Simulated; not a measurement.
Crystal: YSi.

```
CELL_PARAMETERS angstrom
2.14330 -5.28377 0.00000
2.14330 5.28377 0.00000
0.00000 0.00000 3.83365
ATOMIC_POSITIONS crystal
Y 0.85937 0.14063 0.25000
Y 0.14063 0.85937 0.75000
Si 0.57552 0.42448 0.25000
Si 0.42448 0.57552 0.75000
```

The cell is a database's computed one.

- Program: an electronic-structure code
- Task: relaxation of cell and atoms
- Functional: r2SCAN
- Potentials or basis: built-in PAW
- Cutoff: 500 eV (not typed: the program's choice for these potentials)
- k mesh: 7 × 7 × 7
- Occupations: fermi-dirac, width 0.05 eV
- Spin: no spin polarisation
- Hubbard terms: Y d U = 6.2 eV

At the start: volume 21.71 Å³/atom.

Task: How do energy, volume and symmetry change on relaxing?

Result: It ends after 10 steps and the volume is 25.18 Å³/atom (+16.0 %); space group Cmcm (No. 63, to 0.05 Å).

Step by step:
```tsv
step	energy change (eV)	largest force (eV/Å)	volume (Å³)
1	0.0000	0.3529	86.83
2	-0.2147	0.4695	99.00
3	-0.2602	0.2529	97.12
4	-0.2795	0.2675	97.64
5	-0.3021	0.0425	98.52
6	-0.3065	0.0087	99.87
7	-0.3075	0.0228	100.65
8	-0.3075	0.0104	100.85
9	-0.3076	0.0020	100.73
10	-0.3104	0.0017	100.73
```

Final structure:
```
Y Si
1.0
     2.12952   -5.66300    0.00000
     2.12952    5.66300    0.00000
     0.00000    0.00000    4.17660
Y Si
2 2
Direct
  0.86401 0.13599 0.25000
  0.13599 0.86401 0.75000
  0.58926 0.41074 0.25000
  0.41074 0.58926 0.75000
```

Caveat: the volume moved by over 15 %; the plane-wave basis is chosen anew once the cell has moved, so the energies of steps on either side of that aren't comparable; the PAW data sets come from PBE, with cores solved anew for the run's functional, which leaves a small shift of forces and pressure; the U is typed as a test and isn't derived for this compound.

Time and hardware: the r2SCAN+U cell relaxation behind this (4 atoms in its input) took 73 s on 2 threads of Arm Neoverse V2, with a peak memory of 0.9 GiB. Command: `dft run input.yaml --threads 2 --pin off --max-ram 5120MiB --backend cpu --events-out ev --progress --plain --runs-dir out`. The host was shared, so the time is rough. The program was a development build.
